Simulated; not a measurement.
# Os across functionals

```
Os
1.0
     2.73410    0.00000    0.00000
    -1.36705    2.36780    0.00000
     0.00000    0.00000    4.31970
Os
2
Direct
  0.33333 0.66667 0.25000
  0.66667 0.33333 0.75000
```

Atoms are numbered in the order listed.

The cell comes from COD entry 9017843, which wasn't checked; take it as a given geometry.

Spin–orbit coupling is left out, though it moves levels of the heavy atoms by tenths of an eV or more.

One fixed cell is solved with several functionals by full-potential LAPW, scalar-relativistically. A positive pressure means that the functional wants a larger cell.

Numerical set-up: a Γ-centred 17×17×10 k mesh, Fermi–Dirac smearing of 0.08 eV, basis error target 1 meV/atom, no spin polarisation.

Task: Order the settings by the pressure that they give at this fixed cell, lowest first.
A. PBEsol
B. PBE
C. r²SCAN
D. LDA

Result: D (-8.67 GPa), A (-2.70 GPa), C (1.05 GPa), B (8.76 GPa).

```
setting  P (GPa)  lowest level at Γ above −25 eV, from the valence-band top or, without a gap, the Fermi level (eV)
    PBE     8.76                                                                                             -10.99
    LDA    -8.67                                                                                             -10.97
 PBEsol    -2.70                                                                                             -11.02
 r²SCAN     1.05                                                                                             -11.48
```

Timing: 4 timed runs behind this (inputs of 2 atoms) needed 90 s to 1.9 min of wall time each, on one thread of Arm Neoverse V1 (where recorded). Some hosts were shared, and the program was a development build.
